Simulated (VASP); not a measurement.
The system is Li2Se.

```
CELL_PARAMETERS angstrom
0.00000 3.00250 3.00250
3.00250 0.00000 3.00250
3.00250 3.00250 0.00000
ATOMIC_POSITIONS crystal
Se 0.00000 0.00000 0.00000
Li 0.75000 0.75000 0.75000
Li 0.25000 0.25000 0.25000
```

* Program: VASP 6.6.1
* Task: relaxation of cell and atoms
* Functional: PBE
* Dispersion: D3(BJ)
* Potentials or basis: VASP PAW PBE potentials, release 64 (Se, Li_sv)
* Cutoff: 600 eV
* k mesh: 8 × 8 × 8
* Occupations: fermi-dirac, width 0.05 eV
* Spin: no spin polarisation

At the start: pressure -2.6 GPa; volume 18.05 Å³/atom.

Task: How do energy, volume and symmetry change on relaxing?

Result: Over 4 steps the energy falls by 11.5 meV/atom and the volume is 16.70 Å³/atom (-7.4 %); space group Fm-3m (No. 225, to 0.05 Å).

Step by step:
| step | energy change (eV) | largest force (eV/Å) | pressure (GPa) | volume (Å³) |
| --- | --- | --- | --- | --- |
| 1 | 0.0000 | 0.0000 | -2.57 | 54.14 |
| 2 | -0.0271 | 0.0000 | -1.27 | 51.90 |
| 3 | -0.0343 | 0.0000 | -0.08 | 50.22 |
| 4 | -0.0344 | 0.0000 | -0.02 | 50.11 |

Final structure:
```yaml
crystal:
  lattice:
    - [0.00000, 2.92616, 2.92616]
    - [2.92616, 0.00000, 2.92616]
    - [2.92616, 2.92616, 0.00000]
  atoms:
    - { symbol: Se, position: [0.00000, 0.00000, 0.00000] }
    - { symbol: Li, position: [0.75000, 0.75000, 0.75000] }
    - { symbol: Li, position: [0.25000, 0.25000, 0.25000] }
```

Caveat: the cutoff is under 1.25 times the usual one of these potentials, so pressure, stress and relaxed cells hold a basis-set (Pulay) error.

The PBE+D3(BJ) cell relaxation behind this (3 atoms in its input) took 22 s (wall time) on one MPI rank of Intel Xeon 6975P-C (Granite Rapids). Launch command: `mpirun -np 1 vasp_std > vasp.out`. The host was shared, so the time is rough.
